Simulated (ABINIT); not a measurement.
ZrC:

```
Zr C
1.0
     0.00000    2.36500    2.36500
     2.36500    0.00000    2.36500
     2.36500    2.36500    0.00000
Zr C
1 1
Cartesian
  2.3650 2.3650 2.3650
  0.0000 0.0000 0.0000
```

Base run:

- Program: ABINIT 10.8.3 (patched build)
- Functional: PW91
- Potentials or basis: JTH PAW PBE v2.0
- Cutoff: 544 eV
- k mesh: 10 × 10 × 10
- Occupations: fermi-dirac, width 0.05 eV
- Spin: spin-orbit coupling, no magnetisation

Its results: band gap on the k mesh none (metal or under the smearing width); pressure -3.2 GPa.

After a change of settings the same cell gave: band gap on the k mesh none (metal or under the smearing width); pressure -9.4 GPa. Which change was it?
A. functional from PW91 to PBE; spin from spin-orbit coupling, no magnetisation to no spin polarisation
B. functional from PW91 to rPW86PBE
C. functional from PW91 to SOGGA; spin from spin-orbit coupling, no magnetisation to no spin polarisation
D. functional from PW91 to AM05

D.

AM05 binds more tightly than PW91, so the same cell stands under less pressure.

Caveats: the PAW data sets were made with another functional, which shifts forces and pressure a little.

Cost: 6 timed runs behind this (inputs of 2 atoms) took 43 s to 3.6 min of wall time each (median 2.9 min), on one thread of Arm Neoverse V1. For example: PBE band structure, 43 s; rPW86PBE band structure with spin-orbit coupling, 3.6 min. The times give a sense of scale, and aren't a controlled comparison. The hosts were shared with other jobs.
